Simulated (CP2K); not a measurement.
# CaC2 (I4/mmm) in CP2K: equation of state, part 2 of 2

CP2K 2026.2. The steps go on from the part before.

### Step 7. Single point, PBEsol, 15.02 Å³/atom (volume scaled by 0.94)

Input file cac2_eos.inp:

```
&GLOBAL
  PROJECT cac2_eos
  RUN_TYPE ENERGY_FORCE
  PRINT_LEVEL LOW
&END GLOBAL
&FORCE_EVAL
  METHOD QS
  STRESS_TENSOR ANALYTICAL
  &DFT
    BASIS_SET_FILE_NAME BASIS_MOLOPT_UZH
    POTENTIAL_FILE_NAME POTENTIAL_UZH
    WFN_RESTART_FILE_NAME previous-RESTART.kp
    &MGRID
      CUTOFF 450
      REL_CUTOFF 60
      NGRIDS 5
    &END MGRID
    &QS
      METHOD GPW
      EPS_DEFAULT 1.0E-10
    &END QS
    &KPOINTS
      SCHEME MONKHORST-PACK 10 10 10
      GAMMA_CENTERED T
      SYMMETRY T
      SYMMETRY_BACKEND SPGLIB
    &END KPOINTS
    &SCF
      SCF_GUESS RESTART
      EPS_SCF 1.0E-6
      MAX_SCF 100
      ADDED_MOS 12
      CHOLESKY OFF
      EPS_EIGVAL 1.0E-7
      &DIAGONALIZATION ON
        ALGORITHM STANDARD
      &END DIAGONALIZATION
      &MIXING ON
        METHOD BROYDEN_MIXING
        ALPHA 0.4
        BETA 1.5
        NBUFFER 8
      &END MIXING
      &SMEAR ON
        METHOD FERMI_DIRAC
        ELECTRONIC_TEMPERATURE [K] 580.226
      &END SMEAR
    &END SCF
    &XC
      &XC_FUNCTIONAL
        &GGA_X_PBE_SOL
        &END GGA_X_PBE_SOL
        &GGA_C_PBE_SOL
        &END GGA_C_PBE_SOL
      &END XC_FUNCTIONAL
    &END XC
    &PRINT
      &KPOINTS ON
      &END KPOINTS
      &MULLIKEN ON
      &END MULLIKEN
      &MO ON
        ENERGIES T
        OCCUPATION_NUMBERS T
        &EACH
          QS_SCF 0
        &END EACH
        ADD_LAST NUMERIC
      &END MO
    &END PRINT
  &END DFT
  &SUBSYS
    &CELL
      ABC 4.1255043700 4.1255043700 4.1255043700
      ALPHA_BETA_GAMMA 125.3171103508 125.3171103507 81.0134475239
      PERIODIC XYZ
    &END CELL
    &COORD
      SCALED
      Ca  0.0000000000 0.0000000000 0.0000000000
      C   0.4021072800 0.4021072800 0.0000000000
      C   0.5978927200 0.5978927200 0.0000000000
    &END COORD
    &KIND Ca
      BASIS_SET TZVP-MOLOPT-PBE-GTH-q10
      POTENTIAL GTH-PBE-q10
    &END KIND
    &KIND C
      BASIS_SET TZVP-MOLOPT-PBE-GTH-q4
      POTENTIAL GTH-PBE-q4
    &END KIND
    &PRINT
      &ATOMIC_COORDINATES ON
      &END ATOMIC_COORDINATES
      &CELL ON
      &END CELL
      &SYMMETRY ON
      &END SYMMETRY
    &END PRINT
  &END SUBSYS
  &PRINT
    &FORCES ON
    &END FORCES
    &STRESS_TENSOR ON
    &END STRESS_TENSOR
  &END PRINT
&END FORCE_EVAL
```

Potentials or basis: POTENTIAL_UZH Ca GTH-PBE-q10, C GTH-PBE-q4; TZVP-MOLOPT-PBE-GTH basis.

Command:

```
$ OMP_NUM_THREADS=1 cp2k.psmp -i cac2_eos.inp -o cac2_eos.out
```

cac2_eos.out:

```text

 CP2K| version string:                                       CP2K version 2026.2
 CP2K| Input file name                                              cac2_eos.inp

 GLOBAL| Force Environment number                                              1
 GLOBAL| Basis set file name                                    BASIS_MOLOPT_UZH
 GLOBAL| Potential file name                                       POTENTIAL_UZH
 GLOBAL| MM Potential file name                                     MM_POTENTIAL
 GLOBAL| Coordinate file name                                      __STD_INPUT__
 GLOBAL| Method name                                                        CP2K
 GLOBAL| Project name                                                   cac2_eos
 GLOBAL| Run type                                                   ENERGY_FORCE
 GLOBAL| FFT library                                                       FFTW3
[... 8 lines left out ...]
 GLOBAL| CPU model name                                                  UNKNOWN

 CELL| Volume [angstrom^3]:                                            45.047562
 CELL| Vector a [angstrom]:       4.126     0.000     0.000   |a| =     4.125504
 CELL| Vector b [angstrom]:       0.644     4.075     0.000   |b| =     4.125504
 CELL| Vector c [angstrom]:      -2.385    -2.037     2.680   |c| =     4.125504
 CELL| Angle (b,c), alpha [degree]:                                   125.317110
 CELL| Angle (a,c), beta  [degree]:                                   125.317110
 CELL| Angle (a,b), gamma [degree]:                                    81.013448
 CELL| Numerically orthorhombic:                                              NO
 CELL| Periodicity                                                           XYZ

 CELL_REF| Volume [angstrom^3]:                                        45.047562
 CELL_REF| Vector a [angstrom     4.126     0.000     0.000   |a| =     4.125504
[... 539 lines left out ...]
 MO|     21               0.855670              23.283961               0.000000
 MO| Sum:                                                              18.000000
 MO| E(Fermi):            0.179634 a.u.          4.888080 eV

 [... the levels of further k-points ...]

 !-----------------------------------------------------------------------------!
                     Mulliken Population Analysis

 #  Atom  Element  Kind  Atomic population                           Net charge
       1     Ca       1          9.170461                              0.829539
       2     C        2          4.414768                             -0.414768
       3     C        2          4.414770                             -0.414770
 # Total charge                             18.000000                  0.000000

 !-----------------------------------------------------------------------------!

 ENERGY| Total FORCE_EVAL ( QS ) energy [hartree]            -48.005612139306393

 FORCES| Atomic forces [hartree/bohr]
 FORCES|   Atom     x               y               z               |f|
 FORCES|      1  1.38466225E-08  1.28994594E-08 -1.74106905E-11   1.89241991E-08
 FORCES|      2 -4.32556397E-02 -3.69525898E-02  1.38517799E-09   5.68906342E-02
 FORCES|      3  4.32556266E-02  3.69525775E-02 -1.37554870E-09   5.68906162E-02
 FORCES| Sum     7.20344479E-10  5.96528327E-10 -7.78139846E-12
 FORCES| Total atomic force                                       9.35308913E-10

 STRESS| Analytical stress tensor [bar]
 STRESS|                        x                   y                   z
 STRESS|      x        9.51055704439E+04   6.58535131586E+04  -6.48992359240E-02
 STRESS|      y        6.58535131586E+04   7.42769009273E+04  -5.60618711635E-02
 STRESS|      z       -6.48992359240E-02  -5.60618711635E-02   1.80199145179E+04
 STRESS| 1/3 Trace                                             6.24674619630E+04
 STRESS| Determinant                                           4.91486291744E+13

 STRESS| Eigenvectors and eigenvalues of the analytical stress tensor [bar]
 STRESS|                        1                   2                   3
 STRESS| Eigenvalues   1.80193258296E+04   1.80199145182E+04   1.51363145541E+05
 STRESS|      x          -0.649537036043      0.000520216277      0.760329775942
 STRESS|      y           0.760329532879     -0.000607960180      0.649537244364
 STRESS|      z           0.000800150075      0.999999679880     -0.000000643145
```

What came out:

```yaml
Free_energy: -1306.2991 eV
Pressure: 6.2 GPa
Largest_force: 2.925 eV/Å
Band_gap_on_the_k_mesh: 1.08 eV, indirect (least direct gap 2.23 eV)
Mulliken_charges: Ca +0.83; C -0.41 e
```

Caveat: Mulliken charges move with the basis; the potentials were made for another functional, which shifts forces and pressure; the basis of atomic orbitals isn't converged, which shifts pressures, moduli and gaps.

### Step 8. Single point, PBEsol, 16.93 Å³/atom (volume scaled by 1.06)

Changes to cac2_eos.inp since step 7:

```diff
@@ -73,4 +73,4 @@
     &CELL
-      ABC 4.1255043700 4.1255043700 4.1255043700
-      ALPHA_BETA_GAMMA 125.3171103508 125.3171103507 81.0134475239
+      ABC 4.2940759543 4.2940759543 4.2940759544
+      ALPHA_BETA_GAMMA 125.3171103501 125.3171103508 81.0134475243
       PERIODIC XYZ
```

Command:

```
$ OMP_NUM_THREADS=1 cp2k.psmp -i cac2_eos.inp -o cac2_eos.out
```

The run converged. Its results:

| Quantity | Value |
| --- | --- |
| Free energy | -1306.2991 eV |
| Pressure | -5.2 GPa |
| Largest force | 0.603 eV/Å |
| Band gap on the k mesh | 1.32 eV, indirect (least direct gap 2.34 eV) |
| Mulliken charges | Ca +0.98; C -0.49 e |

Caveat: Mulliken charges move with the basis; the potentials were made for another functional, which shifts forces and pressure; the basis of atomic orbitals isn't converged, which shifts pressures, moduli and gaps.

### Step 9. Equation of state, PBEsol

Potentials or basis: POTENTIAL_UZH Ca GTH-PBE-q10, C GTH-PBE-q4; TZVP-MOLOPT-PBE-GTH basis.

No new run: the results of the series are fitted here.

Results:

```yaml
Equilibrium_volume: 15.93 Å³/atom
Bulk_modulus_at_fixed_shape_and_positions: 95 GPa
Pressure_derivative_of_the_bulk_modulus: 3.8
```

Energy against volume, from the lowest point:
```tsv
volume (Å³/atom)	energy (meV/atom)
15.016	16.92
15.335	6.88
15.655	1.38
15.974	0.00
16.294	2.35
16.613	8.10
16.933	16.94
```

Caveat: the cell was scaled at fixed shape and fractional positions, which overstates the stiffness of a crystal with free parameters, most of all of layers and chains; the potentials were made for another functional, which shifts forces and pressure; the basis of atomic orbitals isn't converged, which shifts pressures, moduli and gaps.
